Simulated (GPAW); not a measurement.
The system is CsI.

```
CELL_PARAMETERS angstrom
0.00000 3.90508 3.90508
3.90508 0.00000 3.90508
3.90508 3.90508 0.00000
ATOMIC_POSITIONS crystal
Cs 0.00000 0.00000 0.00000
I 0.50000 0.50000 0.50000
```

The cell comes from a database or a generator and needn't be the stable form of this composition.

Base run:

```yaml
Program: GPAW 26.7.0
Functional: PBEsol
Potentials_or_basis: PAW data sets generated in the run's folder for this functional
Cutoff: 600 eV
Basis: pw
k_mesh: 6 × 6 × 6
Occupations: gaussian, width 0.05 eV
Spin: no spin polarisation
```

Its results: band gap on the k mesh 3.79 eV, direct; pressure -0.5 GPa.

Problem. The run is repeated on the same cell with these changes: functional from PBEsol to LDA; occupations from gaussian, width 0.05 eV to fermi-dirac, width 0.05 eV. What comes out?

Solution. Band gap on the k mesh 3.54 eV, direct; pressure -1.3 GPa.

Caveats: spin-orbit coupling is left out, which moves the levels of the heavy elements.

A k mesh can miss the band edges.

Not every run made on this cell is shown here.

Time and hardware: of two timed runs behind this (inputs of 2 atoms), the shorter took 26 s of wall time and the longer 2.4 min, on one thread of Arm Neoverse V2 or Intel Xeon Platinum 8259CL (Skylake/Cascade Lake). For example: PBEsol single point, 26 s. The hosts were shared with other jobs.
